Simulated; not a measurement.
CrAgS2: the effect of functional

Crystal: CrAgS2.

```
Ag Cr S
1.0
     1.74870    1.00961    6.82700
    -1.74870    1.00961    6.82700
     0.00000   -2.01922    6.82700
Ag Cr S
1 1 2
Direct
  0.84400 0.84400 0.84400
  0.00000 0.00000 0.00000
  0.26590 0.26590 0.26590
  0.72870 0.72870 0.72870
```

Alike in all runs:

- Program: an electronic-structure code
- Task: band structure
- Potentials or basis: all-electron LAPW, scalar-relativistic
- Basis error allowed: 0.002 eV/atom
- k mesh: 9 × 9 × 9
- Occupations: fermi-dirac, width 0.05 eV
- Spin: collinear spin, ferromagnetic start
- Starting moments: [0.0, 3.0, 0.0, 0.0] μB

Task: One run gave: gap on the mesh 0.44 eV; pressure -7.1 GPa; largest force 0.64 eV/Å. Which functional did it use?
A. r2SCAN
B. PBEsol
C. LDA

Result: C.

```tsv
functional	cutoff	gap on the mesh (eV)	pressure (GPa)	largest force (eV/Å)
LDA	266 eV (chosen from the basis error)	0.44	-7.1	0.64
PBEsol	265 eV (chosen from the basis error)	0.64	-3.7	0.58
r2SCAN	265 eV (chosen from the basis error)	1.24	0.8	0.41
```

Caveats: a cell with one magnetic atom can't hold antiferromagnetic order, which such compounds often take.

A k mesh can miss the band edges.

Runs at the PBE level aren't shown here.

Wall time of the runs with 4 atoms in the input: PBEsol band structure, 3.5 min; LDA band structure, 3.7 min; r2SCAN band structure, 4.8 min. They ran on 4 threads of AMD EPYC 7571. Each time covers all that its run computed. The hosts were shared with other jobs. The program was a development build.
